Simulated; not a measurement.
Input and command of a calculation (plane waves; scalar-relativistic PAW potentials unless the input names others):

```yaml
crystal:
  lattice:
    - [-4.9190861691, -2.8400357239, 5.2932331742]
    - [4.9190861691, -2.8400357239, 5.2932331742]
    - [1.0e-10, 5.6800714478, 5.2932331742]
  atoms:
    - { symbol: Zn, position: [0.6110097434, 0.2815261689, 0.6087513587] }
    - { symbol: Zn, position: [0.2818194677, 0.9421769201, 0.2774014301] }
    - { symbol: Zn, position: [0.942552405, 0.281359502, 0.277419522] }
    - { symbol: Zn, position: [0.2817351737, 0.6107555912, 0.6087434241] }
    - { symbol: Zn, position: [0.6109711833, 0.9422050274, 0.9482149781] }
    - { symbol: Zn, position: [0.2771981031, 0.2768457916, 0.9435089637] }
    - { symbol: Zn, position: [0.9406415724, 0.9403201583, 0.6071294135] }
    - { symbol: Zn, position: [0.9423179668, 0.6106157673, 0.9482087804] }
    - { symbol: Zn, position: [0.5565158018, 0.2262819457, 0.2225733197] }
    - { symbol: Zn, position: [0.5559434904, 0.8894710206, 0.5559272779] }
    - { symbol: Zn, position: [0.2264162922, 0.555991704, 0.2226101959] }
    - { symbol: Zn, position: [0.8898544058, 0.8893729647, 0.222048639] }
    - { symbol: Zn, position: [0.2214494419, 0.2211355561, 0.5553799231] }
    - { symbol: Zn, position: [0.5562801399, 0.5561899581, 0.8924982089] }
    - { symbol: Zn, position: [0.2214037414, 0.8885320693, 0.8876441777] }
    - { symbol: Zn, position: [0.8896688659, 0.5556074698, 0.5559448706] }
    - { symbol: Zn, position: [0.8889011464, 0.2209805391, 0.8876995479] }
    - { symbol: O, position: [0.7560629372, 0.7557463182, 0.4222277116], spin: 0.5 }
    - { symbol: O, position: [0.7373439443, 0.4037993681, 0.7375440599] }
    - { symbol: O, position: [0.4041532215, 0.0710667095, 0.4035903604] }
    - { symbol: O, position: [0.0713607071, 0.4038028364, 0.4036508477] }
    - { symbol: O, position: [0.4041160849, 0.7370696994, 0.7374126057] }
    - { symbol: O, position: [0.7373399934, 0.0710171842, 0.0704360692] }
    - { symbol: O, position: [0.4033805231, 0.4030425904, 0.0695319095] }
    - { symbol: O, position: [0.0691147178, 0.0687945928, 0.7353754871] }
    - { symbol: O, position: [0.071337469, 0.7369265321, 0.0702690526] }
    - { symbol: O, position: [0.6892311852, 0.3228413335, 0.3554881753], spin: 0.5 }
    - { symbol: O, position: [0.6797262401, 0.0192983408, 0.6860065671] }
    - { symbol: O, position: [0.3232168995, 0.6887933343, 0.3553256741], spin: 0.5 }
    - { symbol: O, position: [0.0195979379, 0.0191916625, 0.346193578] }
    - { symbol: O, position: [0.348158063, 0.3478915505, 0.6821631502] }
    - { symbol: O, position: [0.6890996009, 0.6888801214, -0.0107448519], spin: 0.5 }
    - { symbol: O, position: [0.348114805, 0.0154018717, 0.0145037735] }
    - { symbol: O, position: [0.0196508032, 0.6794063158, 0.685985819] }
    - { symbol: O, position: [0.015776113, 0.3477767295, 0.0144962051] }
  host:
    lattice:
      - [3.2793907794, 0.0, 0.0]
      - [-1.6396953897, 2.8400357239, 0.0]
      - [0.0, 0.0, 5.2932331742]
    atoms:
      - { symbol: Zn, position: [0.6666666667, 0.3333333333, 0.5006044116] }
      - { symbol: Zn, position: [0.3333333333, 0.6666666667, 0.0006044116] }
      - { symbol: O, position: [0.6666666667, 0.3333333333, 0.8797055884] }
      - { symbol: O, position: [0.3333333333, 0.6666666667, 0.3797055884] }
basis:
  ecutwfc: 420
  xc_grid: 2
kpoints:
  mp_grid: { grid: [2, 2, 2], shift: [0.5, 0.5, 0.5] }
hamiltonian:
  xc: pbe
  pseudopotentials: { kind: nc }
scf:
  occupations: { method: gaussian, width: 0.01 }
  max_iter: 75
output:
  forces: true
  eigenvalues: true
magnetization:
  spin_polarized: true
  spin_orbit: true
```

```bash
dft run input.yaml --threads 4 --pin off --max-ram 10240MiB --backend cpu --events-out ev --progress --plain --runs-dir out
```

Task: What will the program do with this input?

Result: The program refuses it, because of spin-orbit coupling on scalar files and without noncollinear: true (magnetization: {"spin_polarized": true} → {"spin_polarized": true, "spin_orbit": true}; hamiltonian.pseudopotentials: not typed → {"kind": "nc"}). With the sound run's settings it is accepted.

Abridged log:
```
Error: 2 input errors — fix all and re-run
  1. inconsistent input (magnetization.spin_orbit, magnetization.noncollinear): true requires noncollinear: true — spin–orbit coupling acts on 2-spinor wavefunctions; set both flags
  2. inconsistent input (magnetization.spin_orbit, hamiltonian.pseudopotentials.kind): true requires a fully-relativistic hamiltonian.pseudopotentials.kind (nc_fr or paw_fr), or kind: all_electron without datasets and paw, which then solves Dirac's equation on LAPW. paw_fr resolves this project's PAW files (source: dft) by j as it reads them
```